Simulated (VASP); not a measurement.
The system is SrSnP.

```
CELL_PARAMETERS angstrom
4.38119 0.00000 0.00000
0.00000 4.38119 0.00000
0.00000 0.00000 8.98224
ATOMIC_POSITIONS crystal
Sr 0.00000 0.50000 0.66746
Sr 0.50000 0.00000 0.33254
Sn 0.50000 0.00000 0.94737
Sn 0.00000 0.50000 0.05263
P 0.00000 0.50000 0.32606
P 0.50000 0.00000 0.67394
```

The cell is a database's computed one.

* Program: VASP 6.6.1
* Task: relaxation of cell and atoms
* Functional: PBEsol
* Potentials or basis: VASP PAW PBE potentials, release 64 (Sr_sv, Sn_d, P)
* Cutoff: 600 eV
* k mesh: 8 × 8 × 4
* Occupations: gaussian, width 0.03 eV
* Spin: no spin polarisation

At the start: pressure -1.4 GPa; volume 28.74 Å³/atom.

Question: Where does the relaxation end?

Answer: Over 13 steps the energy falls by 5.3 meV/atom and the volume is 27.72 Å³/atom (-3.5 %); space group P4/nmm (No. 129, to 0.05 Å).

Step by step:
```
step  energy change (eV)  largest force (eV/Å)  pressure (GPa)  volume (Å³)
   1              0.0000                0.1338           -1.41       172.41
   2             -0.0296                0.1512            0.19       166.18
   3             -0.0296                0.1507            0.06       166.47
   4             -0.0297                0.1506            0.13       166.35
   5             -0.0307                0.0563           -0.03       166.38
   6             -0.0310                0.0341            0.02       166.37
   7             -0.0313                0.0214           -0.01       166.47
   8             -0.0314                0.0175           -0.04       166.54
   9             -0.0315                0.0137            0.00       166.40
  10             -0.0315                0.0153            0.04       166.31
  11             -0.0315                0.0149            0.01       166.34
  12             -0.0315                0.0152            0.03       166.33
  13             -0.0315                0.0072            0.02       166.32
```

Final structure:
```
Sr Sn P
1.0
     4.32338    0.00000    0.00000
     0.00000    4.32338    0.00000
     0.00000    0.00000    8.89823
Sr Sn P
2 2 2
Cartesian
  4.3234 2.1617 5.9372
  2.1617 4.3234 2.9610
  2.1617 4.3234 8.4369
  4.3234 2.1617 0.4613
  0.0000 2.1617 2.9195
  2.1617 0.0000 5.9787
```

Caveat: the PAW data sets were made with another functional, which shifts forces and pressure a little.

The PBEsol cell relaxation behind this (6 atoms in its input) took 6.5 min (wall time) on 2 MPI ranks of Intel Xeon 6975P-C (Granite Rapids). The command was `mpirun -np 2 vasp_std > vasp.out`. The host was shared, so the time is rough.
